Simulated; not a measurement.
# GaAs: stress in a strained cell

Aim: deform GaAs (equal xy, yz and zx engineering shear strains of +3 %) and compute stress, forces and field gradients with LAPW, PAW and all-electron datasets made for the crystal.

Computed with an electronic-structure code (DFT PBE, scalar-relativistic, unless a step's input says otherwise).

**1. The system as given**

Symmetry: F-43m, No. 216, cubic system. The conventional cell has a = 5.654 Å, b = 5.654 Å, c = 5.654 Å, α = 90.00°, β = 90.00°, γ = 90.00°. Ga (site symmetry -43m) is surrounded by 4 As at 2.45 Å. As (site symmetry -43m) has 4 Ga at 2.45 Å as nearest neighbours.

Coordinates:

```cif
data_structure
_symmetry_space_group_name_H-M 'P 1'
_symmetry_Int_Tables_number 1
_cell_length_a 3.9978
_cell_length_b 3.9978
_cell_length_c 3.9978
_cell_angle_alpha 60.000
_cell_angle_beta 60.000
_cell_angle_gamma 60.000
_cell_volume 45.18
loop_
_atom_site_label
_atom_site_type_symbol
_atom_site_fract_x
_atom_site_fract_y
_atom_site_fract_z
_atom_site_occupancy
Ga1 Ga 0.00000 0.00000 0.00000 1
As1 As 0.75000 0.75000 0.75000 1
```

Atoms are numbered in the order of the input: Ga1, As2.

**2. The deformed structure**

Space group F-43m before, R3m after.

**3. LAPW, all electrons**

input.yaml

```yaml
crystal:
  lattice:
    - [0.0848055, 2.86925275, 2.86925275]
    - [2.86925275, 0.0848055, 2.86925275]
    - [2.86925275, 2.86925275, 0.0848055]
  atoms:
    - { symbol: Ga, position: [0.0, 0.0, 0.0] }
    - { symbol: As, position: [0.75, 0.75, 0.75] }
kpoints:
  mp_grid: { grid: [11, 11, 11] }
  band_path:
    path:
      - [0.0, 0.0, 0.0]
      - [-0.5, -0.5, -0.5]
      - [-0.5, -0.2428775097, -0.7571224903]
      - [-0.2428775097, 0.2428775097, -0.5]
      - [0.0, 0.0, -0.5]
      - [0.0, 0.0, 0.0]
      - [0.0, 0.3714387548, -0.3714387548]
      - [-0.3714387548, 0.0, -0.6285612452]
      - [-0.5, 0.0, -0.5]
    npoints: 5
scf:
  occupations: { method: fermi_dirac, width: 0.05 }
hamiltonian:
  xc: pbe
  pseudopotentials: { kind: all_electron, lapw: { basis_error: 0.0005 } }
output:
  forces: true
  stress: true
  eigenvalues: true
```

Run with:

```console
$ dft run input.yaml --threads 1 --pin off --max-ram 3072MiB --backend cpu --events-out ev --progress --plain --runs-dir out
```

Standard output, shortened:

```text
LAPW: plane waves up to 9.583 Å⁻¹, error target 5.0e-4 eV per atom; small_component_spin mean_spin; Ga in spheres of 1.220 Å, 21 of its electrons in bands, Dirac shells []; As in spheres of 1.203 Å, 23 of its electrons in bands, Dirac shells []
[...]
Pseudopotentials: kind: all_electron
Pseudopotential: Ga, LAPW, valence charge 21, Koelling and Harmon's equation, gaussian nucleus
Pseudopotential: As, LAPW, valence charge 23, Koelling and Harmon's equation, gaussian nucleus
Functional definition: PBE
[...]
Crystal: 2 atoms, lattice volume = 45.149 Å³
Basis set: ecut = 349.8851764578217 eV, 677 PW (Γ), exchange–correlation at level 2
Bands: 27, of which v1, the nominal top of the filled ones, is band 22 counted from 1 (21 counted from 0)
Symmetry: 6 space group operations
Space group: R3m (ITA 160), of the structure as read, at distance tolerance 3.6e-5 Å
k-points: 146 of 1331 (time reversal used)
[...]
SCF iter   1: F=—  HF=-114424.587462 eV  |F-HF|=—  |Δ(HF+E_count)|=         —  Δρ=3.08e-2  dr2=5.87e-1  ethr=1.33e-3  ⟨swp⟩=2.0  Hψ=24245  notcnv=0
[...]
the basis was enlarged: its passes take 265.9 KiB over the memory plan, 1 of 1 planned eigensolver slots
[...]
SCF iter   7: F=-114424.426533 eV  HF=-114424.426533 eV  |F-HF|=1.61e-7  |Δ(HF+E_count)|=   5.38e-6  Δρ=1.38e-5  dr2=7.29e-8  ethr=5.46e-9  ⟨swp⟩=3.0  Hψ=11536  notcnv=0
[...]
NSCF: frozen V_eff on 41 k-points
SCF converged after 7 iterations
Free energy (F): -114424.426533 eV
[...]
E sigma→0 (E₀):  -114424.426524 eV
Entropy (-TS):   -0.000019 eV (-0.009 meV/atom)
Fermi energy:    9.664666 eV
[...]
--- Forces (eV/Å), atoms counted from 1 ---
  atom   1  Ga    -0.19778278    -0.19778278    -0.19778278
  atom   2  As     0.19779311     0.19779311     0.19779311
[...]
--- Stress (GPa, compression-positive) ---
        3.583303      -2.200766      -2.200766
       -2.200766       3.583303      -2.200766
       -2.200766      -2.200766       3.583303
  P = ⅓ Tr σ = 3.5833 GPa (35.833 kbar)
--- Band table (eV; the first three rows and the last of 146) ---
[...]
```

Wall time 43 s (1 thread of Intel Xeon 6975P-C (Granite Rapids), shared host); peak memory 0.68 GiB.

This run gives: pressure 3.58 GPa; gap 0.44 eV, direct at Γ; largest force 0.343 eV/Å.

**4. PAW on the default files**

input.yaml

```yaml
crystal:
  lattice:
    - [0.0848055, 2.86925275, 2.86925275]
    - [2.86925275, 0.0848055, 2.86925275]
    - [2.86925275, 2.86925275, 0.0848055]
  atoms:
    - { symbol: Ga, position: [0.0, 0.0, 0.0] }
    - { symbol: As, position: [0.75, 0.75, 0.75] }
kpoints:
  mp_grid: { grid: [11, 11, 11] }
scf:
  occupations: { method: fermi_dirac, width: 0.05 }
hamiltonian:
  xc: pbe
  pseudopotentials: { kind: paw }
output:
  forces: true
  stress: true
  eigenvalues: true
  efg: { contact_densities: true }
```

Run with:

```console
$ dft run input.yaml --threads 1 --pin off --max-ram 3072MiB --backend cpu --events-out ev --progress --plain --runs-dir out
```

Standard output, shortened:

```text
[...]
Pseudopotentials: kind: paw
Pseudopotential: Ga, paw, valence charge 13, recommended cutoff 420 eV (normal)
Pseudopotential: As, paw, valence charge 15, recommended cutoff 420 eV (normal)
Functional definition: PBE
[...]
Crystal: 2 atoms, lattice volume = 45.149 Å³
Basis set: ecut = 420 eV, 893 PW (Γ), exchange–correlation on 60×60×60 points (8 copies of the dense FFT grid, shifted against one another)
Bands: 18, of which v1, the nominal top of the filled ones, is band 14 counted from 1 (13 counted from 0)
Symmetry: 6 space group operations
Space group: R3m (ITA 160), of the structure as read, at distance tolerance 3.6e-5 Å
k-points: 146 of 1331 (time reversal used)
[...]
SCF iter   1: F=—  HF=-8639.810560 eV  |F-HF|=—  |Δ(HF+E_count)|=         —  Δρ=1.77e-3  dr2=2.37e-3  ethr=1.77e-3  ⟨swp⟩=5.8  Hψ=12666  notcnv=0
[...]
  atom   1  Ga    -0.19811591    -0.19811591    -0.19811591
  atom   2  As     0.19811250     0.19811250     0.19811250
[...]
--- Stress (GPa, compression-positive) ---
        3.582795      -2.203676      -2.203676
       -2.203676       3.582795      -2.203676
       -2.203676      -2.203676       3.582795
  P = ⅓ Tr σ = 3.5828 GPa (35.828 kbar)
--- PAW observables at the nuclei: V_zz in 10²¹ V/m², potentials from the cell's mean, atoms counted from 1 ---
  atom   1  Ga V_zz =    +2.562737   η = 0.0000   by run symmetry: allowed
            electrostatic potential = -4130.786122 V   contact ρ = 187419.115167 e/Å³
  atom   2  As V_zz =    +2.477525   η = 0.0000   by run symmetry: allowed
            electrostatic potential = -4514.555681 V   contact ρ = 235493.180741 e/Å³
--- Band table (eV; the first three rows and the last of 146) ---
  k-point 0: bands = ["-26.9461", "-26.9450", "-26.9450", "-26.9348", "-26.9348", "-6.5966", "-6.5966", "-6.5919", "-6.5149", "-6.5149", "-4.5467", "8.0493", "8.2438", "8.2438", "8.6822", "11.6069", "12.1432", "12.1432"]
[...]
```

Run time: 5.7 s. Hardware: 1 thread of Intel Xeon 6975P-C (Granite Rapids), shared host; peak memory 0.51 GiB.

Result: pressure 3.58 GPa; gap on the k mesh 0.44 eV (an odd mesh misses the zone boundary); largest force 0.343 eV/Å; Vzz Ga1 2.56 (η = 0.00), As2 2.48 (η = 0.00) (10²¹ V/m²).

**5. Datasets made for this crystal**

input.yaml: that of step 4 with these lines changed.

```diff
@@ -14,3 +14,3 @@
   xc: pbe
-  pseudopotentials: { kind: paw }
+  pseudopotentials: { kind: all_electron, datasets: crystal }
 output:
```

Run with:

```console
$ dft run input.yaml --threads 1 --pin off --max-ram 3072MiB --backend cpu --events-out ev --progress --plain --runs-dir out
```

Standard output, shortened:

```text
[...]
Pseudopotentials: kind: all_electron
Pseudopotential: Ga, paw, valence charge 13, recommended cutoff 220 eV (normal), Koelling and Harmon's equation, gaussian nucleus
Pseudopotential: As, paw, valence charge 15, recommended cutoff 220 eV (normal), Koelling and Harmon's equation, gaussian nucleus
Functional definition: PBE
[...]
Crystal: 2 atoms, lattice volume = 45.149 Å³
Basis set: ecut = 220 eV, 333 PW (Γ), exchange–correlation on 48×48×48 points (8 copies of the dense FFT grid, shifted against one another)
Bands: 13, of which v1, the nominal top of the filled ones, is band 9 counted from 1 (8 counted from 0)
Symmetry: 6 space group operations
Space group: R3m (ITA 160), of the structure as read, at distance tolerance 3.6e-5 Å
k-points: 146 of 1331 (time reversal used)
[...]
  atom   1  Ga    -0.19791477    -0.19791477    -0.19791477
  atom   2  As     0.19791963     0.19791963     0.19791963
[...]
--- Stress (GPa, compression-positive) ---
        3.581620      -2.201252      -2.201252
       -2.201252       3.581620      -2.201252
       -2.201252      -2.201252       3.581620
  P = ⅓ Tr σ = 3.5816 GPa (35.816 kbar)
  It holds what live shells' own plane waves past their cutoff add
--- PAW observables at the nuclei: V_zz in 10²¹ V/m², potentials from the cell's mean, atoms counted from 1 ---
  atom   1  Ga V_zz =    +2.556740   η = 0.0000   by run symmetry: allowed
            electrostatic potential = -4130.749429 V   contact ρ = 187488.817006 e/Å³
  atom   2  As V_zz =    +2.473509   η = 0.0000   by run symmetry: allowed
            electrostatic potential = -4514.482839 V   contact ρ = 235564.499867 e/Å³
--- Band table (eV; the first three rows and the last of 146) ---
  k-point 0: bands = ["-5.4216", "-5.4216", "-5.4164", "-5.3403", "-5.3403", "-3.3751", "9.2200", "9.4137", "9.4137", "9.8575", "12.7783"]
[...]
```

It took 14 s on 1 thread of Intel Xeon 6975P-C (Granite Rapids), shared host; peak memory 0.68 GiB.

Result: pressure 3.58 GPa; gap on the k mesh 0.44 eV (an odd mesh misses the zone boundary); largest force 0.343 eV/Å; Vzz Ga1 2.56 (η = 0.00), As2 2.47 (η = 0.00) (10²¹ V/m²).

**6. Side by side**

Stress (GPa, compression positive):

```csv
method,xx,yy,zz,yz,xz,xy
LAPW,3.58,3.58,3.58,-2.20,-2.20,-2.20
PAW,3.58,3.58,3.58,-2.20,-2.20,-2.20
crystal datasets,3.58,3.58,3.58,-2.20,-2.20,-2.20
```

Forces (eV/Å):

```csv
atom,LAPW x,LAPW y,LAPW z,PAW x,PAW y,PAW z,crystal datasets x,crystal datasets y,crystal datasets z
Ga1,-0.198,-0.198,-0.198,-0.198,-0.198,-0.198,-0.198,-0.198,-0.198
As2,0.198,0.198,0.198,0.198,0.198,0.198,0.198,0.198,0.198
```

```
          method  pressure (GPa)  gap on the k mesh (eV)  largest force (eV/Å)  Vzz Ga1 (10²¹ V/m²)  Vzz As2 (10²¹ V/m²)  SCF cycles, all passes
            LAPW            3.58                    0.44                 0.343                    –                    –                       7
             PAW            3.58                    0.44                 0.343                 2.56                 2.48                       6
crystal datasets            3.58                    0.44                 0.343                 2.56                 2.47                       9
```

**7. What came out**

```
                                 quantity                                           value
                                 pressure  LAPW 3.58, PAW 3.58, crystal datasets 3.58 GPa
largest shear or deviatoric stress (LAPW)                                        2.20 GPa
```

In words: The largest part of the stress beyond the pressure is 2.20 GPa in size; the atoms are carried along and not relaxed. No run of the undeformed cell stands beside it, so the pressure holds what the given cell had before the change. PAW: stress within 0.01 GPa of LAPW, forces within 1 meV/Å. Crystal datasets: stress within 0.01 GPa of LAPW, forces within 1 meV/Å.
